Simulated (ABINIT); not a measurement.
# TaF3 in ABINIT: the effect of Hubbard term

Crystal: TaF3.

```
Ta F
1.0
     3.90120    0.00000    0.00000
     0.00000    3.90120    0.00000
     0.00000    0.00000    3.90120
Ta F
1 3
Direct
  0.00000 0.00000 0.00000
  0.00000 0.00000 0.50000
  0.00000 0.50000 0.00000
  0.50000 0.00000 0.00000
```

Alike in all runs:

* Program: ABINIT 10.8.3 (patched build)
* Task: single point
* Functional: LDA
* Potentials or basis: JTH PAW PBE v2.0
* Cutoff: 626 eV
* k mesh: 7 × 7 × 7
* Occupations: fermi-dirac, width 0.05 eV
* Spin: no spin polarisation
* Double counting (usepawu): 1
* Fine-grid cutoff: 1224.51 eV

One run gave: pressure 24.3 GPa. Which Hubbard term did it use?
A. Ta d U = 8 eV
B. Ta d U = 4 eV
C. Ta d U = 6 eV
D. Ta d U = 2 eV
E. Ta d U = 0 eV

A.

```csv
Hubbard term,pressure (GPa)
Ta d U = 0 eV,15.4
Ta d U = 2 eV,17.5
Ta d U = 4 eV,19.7
Ta d U = 6 eV,22.0
Ta d U = 8 eV,24.3
```

Caveats: the PAW data sets were made with another functional, which shifts forces and pressure a little; U without spin polarisation on a metal has little footing.

Not every run made on this cell is shown here.

Cost: 5 timed runs behind this (LDA+U single point; inputs of 4 atoms) needed 35 to 39 s of wall time each (median 37 s), on one thread of Arm Neoverse V1. Launch command: `abinit run.abi > log 2>&1`. The hosts were shared with other jobs.
